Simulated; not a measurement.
**AlP: a line through a two-coordinate scan**

The task here is to estimate one member of a computed series from the others.

Method: DFT PBEsol, scalar-relativistic, plane waves, PAW.

17 further runs of the same task are left out: 17 set aside as unsound or not needed.

### The structure to begin with

It takes space group P6_3mc (No. 186, hexagonal). The conventional cell has a = 3.862 Å, b = 3.862 Å, c = 6.339 Å, α = 90.00°, β = 90.00°, γ = 120.00°. Al (site symmetry 3m) has 4 P at 2.37 to 2.38 Å as nearest neighbours. P (site symmetry 3m) has 4 Al at 2.37 to 2.38 Å as nearest neighbours.

Structure file:

```
Al P
1.0
     3.86168    0.00000    0.00000
    -1.93084    3.34432    0.00000
     0.00000    0.00000    6.33918
Al P
2 2
Direct
  0.33333 0.66667 0.00008
  0.66667 0.33333 0.50008
  0.33333 0.66667 0.37492
  0.66667 0.33333 0.87492
```

It goes back to an entry of the Materials Project, which need not be the stable form.

This cell was relaxed beforehand with the same method: volume 20.47 Å³/atom, gap on the mesh 1.87 eV.

### The scan

The energy is mapped over volume and the cell's shape.

First coordinate, volume per atom: 7 values from 18.01 to 22.92 Å³. Second coordinate, c/a of the conventional cell: 7 values from 1.515 to 1.779.

Relaxed at each point: the atoms inside the fixed cell. Energies count from the relaxed crystal. Points are written as (first, second).

The first run:

The input, input.yaml:

```yaml
crystal:
  lattice:
    - [3.7005837661, 0.0, 0.0]
    - [-1.8502918831, 3.2047995502, 0.0]
    - [0.0, 0.0, 6.0747261868]
  atoms:
    - { symbol: Al, position: [0.3333333333, 0.6666666667, 7.94283e-05] }
    - { symbol: Al, position: [0.6666666667, 0.3333333333, 0.5000794283] }
    - { symbol: P, position: [0.3333333333, 0.6666666667, 0.3749205717] }
    - { symbol: P, position: [0.6666666667, 0.3333333333, 0.8749205717] }
basis:
  ecutwfc: 420
kpoints:
  mp_grid: { grid: [9, 9, 6] }
hamiltonian:
  xc: pbesol
  pseudopotentials: { kind: paw, paw: { folder: soft_1 } }
scf:
  occupations: { method: gaussian, width: 0.05 }
output:
  forces: true
  stress: true
  eigenvalues: true
relax:
  adjacent_minimum: "off"
  f_tol: 0.01
  max_steps: 30
```

Command:

```sh
$ dft run input.yaml --threads 1 --pin off --max-ram 2048MiB --backend cpu --events-out ev --progress --plain --runs-dir out
```

Among the steps run: Grid point (18.01 Å³, 1.642); The run at (18.83 Å³, 1.642); The run at (19.65 Å³, 1.642); The run at (20.47 Å³, 1.642); Point (21.29 Å³, 1.642); Grid point (22.11 Å³, 1.642).

One table of the session follows, with a row left open; its other results are not shown here.

```
volume per atom (Å³)  energy (meV/atom)  slope (meV/atom per Å³)  pressure (GPa)  band gap on the k-mesh (eV)
               18.01                 99                      −90            14.3                         1.72
               18.83                 41                      −53             8.5                         1.78
               19.65                  9                      −24             3.8                         1.82
               20.47                  0                        0             0.0                         1.86
               21.29                  ?                        ?               ?                            ?
               22.11                 31                       36            −5.7                         1.92
               22.92                 66                       49            −7.8                         1.93
```

**Question.** Estimate the row for volume per atom (Å³) = 21.29.

Worked estimate for «energy (meV/atom)». A straight line through the neighbours (20.47, 0) and (22.11, 31) gives 0 + (31 − 0) × (21.29 − 20.47) / (22.11 − 20.47) = 16; a parabola fitted to 4 rows on both sides gives 8.

As computed: energy (meV/atom): 8; slope (meV/atom per Å³): 20; pressure (GPa): −3.2; band gap on the k-mesh (eV): 1.90. In «energy (meV/atom)» the line misses by +8 and the parabola by +0.

Energies count from the relaxed crystal. Rows without a step come from runs not printed here or follow by symmetry. Slopes come from the forces (and the stress, where the cell changes), not from differences of energies.

The lowest point of the line is at 20.47 Å³, 0 meV/atom from the zero. Energies and slopes round the minimum, fitted together, put the minimum at 20.459 Å³, with a curvature of about 27 meV/atom per (Å³)². V·d²E/dV² there is about 87 GPa, a bulk modulus under this line's constraint. The well is lopsided: two grid steps out, the energy rises by 41 meV/atom towards smaller values and 31 meV/atom towards larger ones. The highest point computed, at 18.01 Å³, lies 99 meV/atom above the lowest. This is one cut through a surface in two coordinates; it holds the lowest point sampled, which need not be a minimum.

Limits of these values: Warnings in the runs' records: pseudo functional mismatch, stress scf threshold loose.

Run times: 8 timed runs behind this (inputs of 4 atoms) took 3.4 s to 5.1 min of wall time each (median 3.8 s), on one thread of AMD EPYC 9R45 (Zen 5). For example: PBEsol relaxation (6 runs), 3.4 to 4.6 s each; PBEsol cell relaxation, 4.6 s. This isn't a like-for-like benchmark. The hosts were shared with other jobs. The program was a development build.
